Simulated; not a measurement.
## BeSe with oxygen replacing Se — gradients around a point defect

Defect: oxygen replacing Se, neutral cell, 54 atoms; a supercell of BeSe (zinc blende type, F-43m) built from a computed structure from the Materials Project (it need not be an observed phase), with all atoms left at the host's positions.

Space group F-43m (No. 216); a = 15.5038 Å.

| site | Wyckoff | site symmetry | x | y | z |
| --- | --- | --- | --- | --- | --- |
| Be1 | 4a | -43m | 0.0000 | 0.0000 | 0.0000 |
| Be2 | 48h | ..m | 0.1667 | 0.0000 | 0.1667 |
| Be5 | 16e | .3m | 0.3333 | 0.8333 | 0.1667 |
| Be9 | 16e | .3m | 0.6667 | 0.6667 | 0.3333 |
| Be15 | 24f | 2.mm | 0.5000 | 0.6667 | 0.5000 |
| O | 4d | -43m | 0.2500 | 0.7500 | 0.2500 |
| Se29 | 48h | ..m | 0.4167 | 0.7500 | 0.4167 |
| Se32 | 16e | .3m | 0.5833 | 0.5833 | 0.4167 |
| Se36 | 16e | .3m | 0.9167 | 0.4167 | 0.5833 |
| Se42 | 24g | 2.mm | 0.7500 | 0.4167 | 0.7500 |

One atom of each set is listed; the run and its k-mesh use a cell of 54 atoms with edges of 10.96, 10.96, 10.96 Å.

The numbers come from a DFT calculation (PBE, plane waves and PAW, scalar-relativistic, 420 eV cutoff, Γ-centred 2×2×2 k-points, Fermi–Dirac smearing 0.01 eV).

V_zz is the principal component of the electric field gradient with the largest magnitude, η = (V_xx − V_yy)/V_zz and C_Q = eQV_zz/h.

Moments used: Q(17O) = -25.58 mb; Q(9Be) = 52.88 mb. A dash for C_Q marks nuclei without such a moment.

**Question.** What gradients do the nuclei at and around the defect feel?

**Answer.** The run is not spin-polarised.

```
site  atoms alike  distance (Å)  V_zz (10²¹ V/m²)     η  C_Q (MHz)
   O            1          0.00              0.00     –          0
 Be5            4          2.24              0.30  0.00      0.381
Se29           12          3.65              0.52  0.49          –
 Be2           12          4.29            <0.005     –         ≈0
Se42            6          5.17            -0.040  0.91          –
Be15            6          5.63            <0.005     –         ≈0
Se32            4          6.33            <0.005     –          –
Se36            4          6.33             0.020  0.00          –
 Be9            4          6.71            <0.005     –         ≈0
 Be1            1          6.71              0.00     –          0
```

In the pure host every site is cubic and has no gradient, so all of these come from the defect and its images; values under about 0.05 can also be numerical noise.

The impurity has 4 Be at 2.24 Å.

The defect repeats with the cell of 54 atoms, so it feels its images. Be15, Se32, Se36, Be9 and Be1 lie about as near to a second image as to the first, so V_zz and η there (zeros too) aren't those beside a lone defect. The neighbours have not yet relaxed around the defect (largest force 1.7 eV/Å), and relaxing can change the values around it severalfold.

Hardware: 1 thread of Arm Neoverse V2 (aarch64; 8 cores open to the job, memory cap 3.0 GiB, no GPU), a shared host with a load of 0.3 a core. Wall time 86 s, CPU time 86 s, peak memory 1.8 GiB.
